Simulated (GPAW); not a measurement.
SnSe2:

```
Sn Se
1.0
     3.81100    0.00000    0.00000
    -1.90550    3.30042    0.00000
     0.00000    0.00000    6.13600
Sn Se
1 2
Direct
  0.00000 0.00000 0.00000
  0.66667 0.33333 0.75100
  0.33333 0.66667 0.24900
```

| Property | Result |
| --- | --- |
| Program | GPAW 26.7.0 |
| Task | relaxation of cell and atoms |
| Functional | PBEsol |
| Dispersion | D4 |
| Potentials or basis | PAW data sets generated in the run's folder for this functional |
| Cutoff | 600 eV |
| Basis | pw |
| k mesh | 6 × 6 × 3 |
| Occupations | fermi-dirac, width 0.05 eV |
| Spin | no spin polarisation |

At the start: pressure 1.0 GPa; volume 25.73 Å³/atom.

Question: Where does the relaxation end?

Answer: Over 13 steps the energy falls by 13.2 meV/atom and the volume is 24.73 Å³/atom (-3.9 %); space group P-3m1 (No. 164, to 0.05 Å).

The path:
| step | energy change (eV) | largest force (eV/Å) | pressure (GPa) | volume (Å³) |
| --- | --- | --- | --- | --- |
| 1 | 0.0000 | 0.5537 | 1.01 | 77.18 |
| 2 | -0.0095 | 0.4409 | 0.53 | 77.36 |
| 3 | -0.0249 | 0.0680 | -0.93 | 77.79 |
| 4 | -0.0261 | 0.0427 | -0.95 | 77.66 |
| 5 | -0.0318 | 0.0388 | -0.56 | 76.37 |
| 6 | -0.0329 | 0.0107 | -0.19 | 75.83 |
| 7 | -0.0334 | 0.0286 | 0.08 | 75.53 |
| 8 | -0.0339 | 0.0537 | 0.22 | 75.35 |
| 9 | -0.0353 | 0.0961 | 0.47 | 74.91 |
| 10 | -0.0372 | 0.1132 | 0.60 | 74.38 |
| 11 | -0.0389 | 0.0809 | 0.44 | 74.04 |
| 12 | -0.0396 | 0.0285 | 0.14 | 74.11 |
| 13 | -0.0396 | 0.0031 | 0.01 | 74.20 |

Final structure:
```
Sn Se
1.0
     3.79491    0.00000    0.00000
    -1.89746    3.28649    0.00000
     0.00000    0.00000    5.94939
Sn Se
1 2
Cartesian
  0.0000 0.0000 0.0000
  1.8975 1.0955 4.3682
  0.0000 2.1910 1.5812
```

Caveat: the real-space grid changes only in steps as the cell moves.

Cost: the PBEsol+D4 cell relaxation behind this (3 atoms in its input) took 2.1 min of wall time on one thread of AMD EPYC 9R45 (Zen 5). The host was shared, so the time is rough.
